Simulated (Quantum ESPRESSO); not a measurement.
KBr in Quantum ESPRESSO: the effect of exact exchange

KBr:

```
Br K
1.0
     0.00000    3.30000    3.30000
     3.30000    0.00000    3.30000
     3.30000    3.30000    0.00000
Br K
1 1
Direct
  0.50000 0.50000 0.50000
  0.00000 0.00000 0.00000
```

Alike in all runs:

* Program: Quantum ESPRESSO 7.5
* Task: single point
* Functional: PBE0
* Potentials or basis: SG15 PBE 1.2
* Cutoff: 952 eV
* Density cutoff: 3810 eV
* k mesh: 2 × 2 × 2
* Occupations: fixed
* Spin: no spin polarisation

```csv
exact exchange,gap on the mesh (eV)
0.05,4.76
0.1,5.13
0.15,5.51
0.25,6.28
0.35,?
0.5,8.20
```

**Question.** What does the run with exact exchange 0.35 give?

**Answer.** gap on the mesh 7.04 eV.

Worked out: A straight line through the other rows of the gap on the mesh, of slope 7.66 eV per unit of exact exchange, gives 7.05 eV, against the run's 7.04.

Caveats: all runs use coarse meshes; the mesh is coarse for exact exchange, which widens gaps.

Timing: 6 timed runs behind this (PBE0 single point; inputs of 2 atoms) took 13 to 15 s of wall time each (median 13 s), on 2 MPI ranks of Arm Neoverse V2. Launch command of the longest: `OMP_NUM_THREADS=1 mpirun -n 2 pw.x -in pw.in > pw.out`. The hosts were shared with other jobs.
